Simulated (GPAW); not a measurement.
# Ga (P2_1/m) in GPAW: further runs, part 2 of 2

GPAW 26.7.0. The steps go on from the part before.

### Step 5. Relaxation of cell and atoms, PBEsol

run.py

```python
from ase import Atoms
from ase.filters import FrechetCellFilter
from ase.io import write
from ase.optimize import BFGS
from gpaw import GPAW, PW, setup_paths

setup_paths.insert(0, '.')

atoms = Atoms(['Ga', 'Ga'],
              cell=[[2.7784220849, 0.0, 0.0],
                    [0.0, 3.28160879, 0.0],
                    [-1.3434310986, 0.0, 3.9902731763]],
              scaled_positions=[[0.13459627, 0.75, 0.77016683],
                                [0.86540373, 0.25, 0.22983317]],
              pbc=True)

calc = GPAW(mode=PW(600),
            xc='PBEsol',
            kpts={'size': (9, 7, 6), 'gamma': True},
            occupations={'name': 'fermi-dirac', 'width': 0.05},
            nbands=10,
            convergence={'density': 1e-05, 'forces': 0.0001},
            maxiter=150,
            txt='gpaw.txt')
atoms.calc = calc
opt = BFGS(FrechetCellFilter(atoms), trajectory='relax.traj', logfile='-')
done = opt.run(fmax=0.02, steps=60)
calc.write('gs.gpw')
write('result.traj', atoms)
print('Converged:', done)
print('Cell:', atoms.cell.cellpar().round(4))
print('Volume:', round(atoms.get_volume(), 4))
print(atoms.get_scaled_positions().round(5))
```

Potentials or basis: PAW data sets generated in the run's folder for this functional, pw.

Launch:

```
> gpaw-setup -f PBEsol Ga
> OMP_NUM_THREADS=1 python run.py
```

gpaw.txt:

```text
__  _  _
 | _ |_)|_||  |
 |__||  | ||/\| - 26.7.0

Input parameters:
  mode=PW(ecut=600.0),
  convergence={'density': 1e-05, 'forces': 0.0001},
  kpts=MonkhorstPack(size=(9, 7, 6), gamma=True),
  maxiter=150,
  nbands=10,
  occupations=Occupations(name='fermi-dirac', width=0.05),
  xc=XC(name='PBEsol')

Diagonalizing LCAO Hamiltonian
Converting LCAO to pw mode

        Ga

              Ga

Atoms  # Å, Bohr magnetons
|   | symbol |         x |        y |        z |    initial magnetic moments |
|---|--------|-----------|----------|----------|-----------------------------|
| 0 |     Ga | -0.660701 | 2.461207 | 3.073176 | ( 0.0000,  0.0000,  0.0000) |
| 1 |     Ga |  2.095692 | 0.820402 | 0.917097 | ( 0.0000,  0.0000,  0.0000) |

Unit cell  # Å
| periodic |         x |        y |        z |  lengths |     angles |
|----------|-----------|----------|----------|----------|------------|
|      yes |  2.778422 | 0.000000 | 0.000000 | 2.778422 |  90.000000 |
[... 583 lines left out ...]
|----------|-----------|-----------|----------|----------|------------|
|      yes |  2.803723 | -0.000001 | 0.005210 | 2.803728 |  89.999983 |
|      yes | -0.000001 |  3.281078 | 0.000000 | 3.281078 | 108.677762 |
|      yes | -1.348173 |  0.000001 | 3.963806 | 4.186804 |  90.000027 |

Number of symmetries: 2
Symmetry operations  # r_c * U_cc + t_c -> r_c
|   | kind |            matrix            |
|---|------|------------------------------|
| 0 |  E   |  1, 0, 0,  0, 1, 0,  0, 0, 1 |
| 1 |  i   | -1, 0, 0,  0,-1, 0,  0, 0,-1 |
[... 175 lines left out ...]
Atoms  # Å, Bohr magnetons
|   | symbol |         x |        y |        z |    initial magnetic moments |
|---|--------|-----------|----------|----------|-----------------------------|
| 0 |     Ga | -0.659967 | 2.461325 | 3.048005 | ( 0.0000,  0.0000,  0.0000) |
| 1 |     Ga |  2.117269 | 0.820441 | 0.920219 | ( 0.0000,  0.0000,  0.0000) |

Unit cell  # Å
| periodic |         x |         y |         z |  lengths |     angles |
|----------|-----------|-----------|-----------|----------|------------|
|      yes |  2.802799 | -0.000001 |  0.006740 | 2.802807 |  90.000040 |
|      yes | -0.000001 |  3.281768 | -0.000002 | 3.281768 | 108.621975 |
|      yes | -1.345495 | -0.000001 |  3.961487 | 4.183747 |  90.000052 |

Number of symmetries: 2
Symmetry operations  # r_c * U_cc + t_c -> r_c
|   | kind |            matrix            |
|---|------|------------------------------|
| 0 |  E   |  1, 0, 0,  0, 1, 0,  0, 0, 1 |
| 1 |  i   | -1, 0, 0,  0,-1, 0,  0, 0,-1 |
[... 175 lines left out ...]
Atoms  # Å, Bohr magnetons
|   | symbol |         x |        y |        z |    initial magnetic moments |
|---|--------|-----------|----------|----------|-----------------------------|
| 0 |     Ga | -0.658213 | 2.461949 | 3.046237 | ( 0.0000,  0.0000,  0.0000) |
| 1 |     Ga |  2.119454 | 0.820649 | 0.919168 | ( 0.0000,  0.0000,  0.0000) |

Unit cell  # Å
| periodic |         x |         y |         z |  lengths |     angles |
|----------|-----------|-----------|-----------|----------|------------|
|      yes |  2.804113 | -0.000001 |  0.008982 | 2.804127 |  90.000105 |
|      yes | -0.000002 |  3.282603 | -0.000004 | 3.282603 | 108.564451 |
|      yes | -1.342871 | -0.000004 |  3.956427 | 4.178111 |  90.000053 |

Number of symmetries: 2
Symmetry operations  # r_c * U_cc + t_c -> r_c
|   | kind |            matrix            |
|---|------|------------------------------|
| 0 |  E   |  1, 0, 0,  0, 1, 0,  0, 0, 1 |
| 1 |  i   | -1, 0, 0,  0,-1, 0,  0, 0,-1 |
[... 163 lines left out ...]
Forces  # eV/Ang
|        x |        y |        z |
|----------|----------|----------|
| -0.00406 |  0.00000 | -0.00847 |  # Ga   0
|  0.00406 | -0.00000 |  0.00847 |  # Ga   1

# Writing to gs.gpw (mode='')
```

stdout:

```text
Step          Energy          fmax
BFGS:    0       -6.663661        0.175506
BFGS:    1       -6.664373        0.153264
BFGS:    2       -6.666471        0.042499
BFGS:    3       -6.666499        0.032327
BFGS:    4       -6.666690        0.027728
BFGS:    5       -6.666787        0.016646
Converged: True
Cell: [  2.8041   3.2826   4.1781  90.0001 108.5645  90.0001]
Volume: 36.4577
[[0.13385 0.75    0.76964]
 [0.86615 0.25    0.23036]]
```

Run time: 1.9 min. Hardware: 1 thread of Arm Neoverse V2, shared host; peak memory 0.36 GiB.

Results:

```
Free energy                            : -6.6668 eV
Relaxed volume                         : 18.23 Å³/atom
Relaxed cell                           : a = 2.804 Å, b = 3.283 Å, c = 4.178 Å, α = 90.00°, β = 108.56°, γ = 90.00°
Space group after relaxing (to 0.05 Å) : P2_1/m (No. 11)
Energy gained by relaxing              : 1.9 meV/atom
Ionic steps                            : 6
Pressure after relaxing                : 0.0 GPa
Largest force after relaxing           : 0.009 eV/Å
Band gap on the k mesh                 : none (metal or under the smearing width)
```

Forces in eV/Å, atoms in the order of the input:
```
Ga  -0.004  0.000 -0.008
Ga   0.004  0.000  0.008
```

Step by step:
| step | energy change (eV) | largest force (eV/Å) | pressure (GPa) | volume (Å³) |
| --- | --- | --- | --- | --- |
| 1 | 0.0000 | 0.0706 | 0.18 | 36.38 |
| 2 | -0.0008 | 0.0554 | 0.14 | 36.40 |
| 3 | -0.0034 | 0.0428 | -0.05 | 36.50 |
| 4 | -0.0034 | 0.0325 | -0.04 | 36.49 |
| 5 | -0.0037 | 0.0091 | -0.01 | 36.47 |
| 6 | -0.0038 | 0.0094 | 0.01 | 36.46 |

Final structure:
```xyz
2
Lattice="2.8041 0.0000 0.0090 0.0000 3.2826 0.0000 -1.3429 0.0000 3.9564" Properties=species:S:1:pos:R:3 pbc="T T T"
Ga   -0.6582    2.4619    3.0462
Ga    2.1195    0.8206    0.9192
```

Levels at points of the mesh, in eV from the Fermi level:
| k point | band 1 | band 2 | band 3 | band 4 | band 5 | band 6 |
| --- | --- | --- | --- | --- | --- | --- |
| (0.00, 0.00, 0.00) | -11.46 | -2.05 | -1.34 | 1.76 | 5.53 | 8.85 |
| (0.00, 0.00, 0.50) | -9.42 | -8.56 | 4.04 | 5.04 | 6.18 | 6.45 |

Caveat: the real-space grid changes only in steps as the cell moves.

### Step 6. Relaxation of cell and atoms, PBEsol, target pressure 2 GPa, at which the enthalpy is minimised

run.py, as its differences from that of step 5:

```diff
@@ -4,2 +4,3 @@
 from ase.optimize import BFGS
+from ase.units import GPa
 from gpaw import GPAW, PW, setup_paths
@@ -25,3 +26,3 @@
 atoms.calc = calc
-opt = BFGS(FrechetCellFilter(atoms), trajectory='relax.traj', logfile='-')
+opt = BFGS(FrechetCellFilter(atoms, scalar_pressure=2 * GPa), trajectory='relax.traj', logfile='-')
 done = opt.run(fmax=0.02, steps=60)
```

Potentials or basis: PAW data sets generated in the run's folder for this functional, pw.

Launch:

```
> gpaw-setup -f PBEsol Ga
> OMP_NUM_THREADS=1 python run.py
```

Wall time 1.9 min (1 thread of Arm Neoverse V2, shared host); peak memory 0.34 GiB.

The run converged. Its results:

```yaml
Free_energy: -6.6600 eV
Relaxed_volume: 17.68 Å³/atom
Relaxed_cell: a = 2.776 Å, b = 3.251 Å, c = 4.134 Å, α = 90.00°, β = 108.60°, γ = 90.00°
Space_group_after_relaxing_to_0.05_Å: P2_1/m (No. 11)
Energy_change_on_relaxing_the_enthalpy_is_what_falls: +1.4 meV/atom
Ionic_steps: 6
Pressure_after_relaxing: 2.0 GPa
Largest_force_after_relaxing: 0.012 eV/Å
Band_gap_on_the_k_mesh: none (metal or under the smearing width)
```

Forces in eV/Å, atoms in the order of the input:
```
Ga  -0.003  0.000 -0.012
Ga   0.003  0.000  0.012
```

Stress tensor (GPa, compression positive):
```
1.98 0.00 0.05
0.00 2.13 0.00
0.05 0.00 1.96
```

The path:
| step | energy change (eV) | largest force (eV/Å) | pressure (GPa) | volume (Å³) |
| --- | --- | --- | --- | --- |
| 1 | 0.0000 | 0.0706 | 0.18 | 36.38 |
| 2 | -0.0005 | 0.0562 | 0.44 | 36.22 |
| 3 | 0.0050 | 0.0426 | 2.29 | 35.22 |
| 4 | 0.0033 | 0.0250 | 2.01 | 35.35 |
| 5 | 0.0032 | 0.0207 | 2.01 | 35.35 |
| 6 | 0.0028 | 0.0123 | 2.02 | 35.35 |

Final structure:
```cif
data_structure
_symmetry_space_group_name_H-M 'P 1'
_symmetry_Int_Tables_number 1
_cell_length_a 2.7756
_cell_length_b 3.2513
_cell_length_c 4.1336
_cell_angle_alpha 90.000
_cell_angle_beta 108.604
_cell_angle_gamma 90.000
_cell_volume 35.35
loop_
_atom_site_label
_atom_site_type_symbol
_atom_site_fract_x
_atom_site_fract_y
_atom_site_fract_z
_atom_site_occupancy
Ga1 Ga 0.13383 0.75000 0.76966 1
Ga2 Ga 0.86617 0.25000 0.23034 1
```

Levels at points of the mesh, in eV from the Fermi level:
| k point | band 1 | band 2 | band 3 | band 4 | band 5 | band 6 |
| --- | --- | --- | --- | --- | --- | --- |
| (0.00, 0.00, 0.00) | -11.71 | -2.13 | -1.24 | 1.75 | 5.57 | 9.05 |
| (0.00, 0.00, 0.50) | -9.62 | -8.74 | 4.10 | 5.12 | 6.35 | 6.62 |

Caveat: the real-space grid changes only in steps as the cell moves.

### Step 7. Summary

| level | cell | target pressure | gap on the mesh (eV) | pressure (GPa) | relaxed volume (Å³/atom) | largest force (eV/Å) |
| --- | --- | --- | --- | --- | --- | --- |
| PBEsol+D3(BJ) | relaxed | - | none | 0.0 | 17.43 | 0.02 |
| PBEsol+D3(BJ)+ATM | relaxed | - | none | 0.0 | 17.50 | 0.01 |
| PBEsol+D4 | relaxed | - | none | 0.1 | 17.53 | 0.01 |
| PBEsol | relaxed | - | none | 0.0 | 18.23 | 0.01 |
| PBEsol | relaxed to 2 GPa | 2 GPa | none | 2.0 | - | 0.01 |

Alike in all rows: task relaxation of cell and atoms; potentials or basis PAW data sets generated in the run's folder for this functional, pw; no spin polarisation; k mesh 9 × 7 × 6; cutoff (eV) 600; smearing fermi-dirac 0.05 eV.

Caveats: the real-space grid changes only in steps as the cell moves; pairwise dispersion overbinds metals, which lowers pressure and volume (some runs).

Absolute energies hang on the potentials; compare differences alone.
